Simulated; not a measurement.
La: the effect of target pressure

The system is La.

```xyz
1
Lattice="-2.1238 2.1238 2.1238 2.1238 -2.1238 2.1238 2.1238 2.1238 -2.1238" Properties=species:S:1:pos:R:3 pbc="T T T"
La    0.0000    0.0000    0.0000
```

This isn't the form of La at room conditions, which is double hcp.

Alike in all runs:

- Program: an electronic-structure code
- Task: relaxation of cell and atoms
- Functional: PBEsol
- Potentials or basis: built-in PAW
- Cutoff: 420 eV (not typed: the program's choice for these potentials)
- k mesh: 9 × 9 × 9
- Occupations: fermi-dirac, width 0.05 eV
- Spin: no spin polarisation

Each run relaxes the cell or the atoms first.

```tsv
target pressure	relaxed volume (Å³/atom)
0 GPa	34.49
2 GPa	32.40
5 GPa	?
10 GPa	26.78
20 GPa	23.47
30 GPa	21.26
```

Question: What does the run with target pressure 5 GPa give?

Answer: Relaxed volume 29.67 Å³/atom.

Worked out: In Murnaghan's law V^(-B') rises as a straight line in P. The other rows fit best with B' = 3.2, V0 = 34.59 Å³/atom and B0 = 26 GPa, which gives 29.74 Å³/atom at 5 GPa, against the run's 29.67.

Caveats: the plane-wave basis is chosen anew once the cell has moved, so the energies of steps on either side of that aren't comparable; the PAW data sets come from PBE, with cores solved anew for the run's functional, which leaves a small shift of forces and pressure; the volume moved by over 15 % (some runs).

Run times: 6 timed runs behind this (PBEsol cell relaxation) needed 3.4 to 5.4 s of wall time each (median 4.2 s), on 2 threads of Arm Neoverse V1. Launch command: `dft run input.yaml --threads 2 --pin off --max-ram 5632MiB --backend cpu --events-out ev --progress --plain --runs-dir out`. The hosts were shared, and the program was a development build.
